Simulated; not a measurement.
## TiRh: from pressures at one cell to lattice constants

```
Ti Rh
1.0
     2.98800    0.00000    0.00000
     0.00000    2.98800    0.00000
     0.00000    0.00000    3.35000
Ti Rh
1 1
Direct
  0.50000 0.50000 0.50000
  0.00000 0.00000 0.00000
```

The cell is COD entry 1523124, as deposited and not checked against the literature; nothing was relaxed.

Spin polarisation is left out, and whether a magnetic state lies lower isn't shown here.

All-electron LAPW, scalar-relativistic.

Sampling and basis: a Γ-centred 11×11×10 k mesh, Fermi–Dirac smearing of 0.05 eV, basis error target 1 meV/atom, no spin polarisation.

With PBE, a Birch–Murnaghan fit over five volumes gives V0 = 15.00 Å³/atom, B0 = 189.6 GPa and B0′ = 4.44. At the listed cell (14.95 Å³/atom) the functionals give these pressures:

```csv
functional,P (GPa)
PBE,0.53
LDA,-11.92
PBEsol,-6.73
r²SCAN,-3.06
```

Problem. Taking the stiffness at this cell, B = B0 + B0′P = 192.0 GPa, to hold for all functionals, estimate each one's zero-pressure volume for this shape.

Solution. Murnaghan's form from the cell, V0 = V (1 − B0′P/B)^(−1/B0′), gives LDA 14.16, PBEsol 14.48, r²SCAN 14.73 Å³/atom, against 15.00 for PBE; in length, LDA -1.9 %, PBEsol -1.2 %, r²SCAN -0.6 % from PBE. Each functional's own stiffness differs, by 20 to 30 % at times, and the shifts of volume are uncertain by as much.

Problem. A second LDA run at V/V(cell) = 1.04 gives -17.98 GPa. Use both LDA points to improve its estimate.

Solution. The mean modulus over that step is −ΔP/Δln V = 155 GPa. A Murnaghan curve with the same B0′ through both points has B0 = 221 GPa and V0 = 14.06 Å³/atom, which replaces the first estimate of 14.16.

Problem. A second PBEsol run at V/V(cell) = 0.96 gives 1.32 GPa. Use both PBEsol points to improve its estimate.

Solution. The mean modulus over that step is −ΔP/Δln V = 197 GPa. A Murnaghan curve with the same B0′ through both points has B0 = 210 GPa and V0 = 14.45 Å³/atom, which confirms the first estimate of 14.48.

Run times: 10 timed runs behind this (inputs of 2 atoms) needed 21 to 38 s of wall time each (median 28 s), on one thread of Arm Neoverse V1 (where recorded). Launch command of the longest: `dft run input.yaml --threads 1 --pin off --max-ram 2048MiB --backend cpu --events-out ev --progress --plain --runs-dir out`. Some hosts were shared, and the program was a development build.
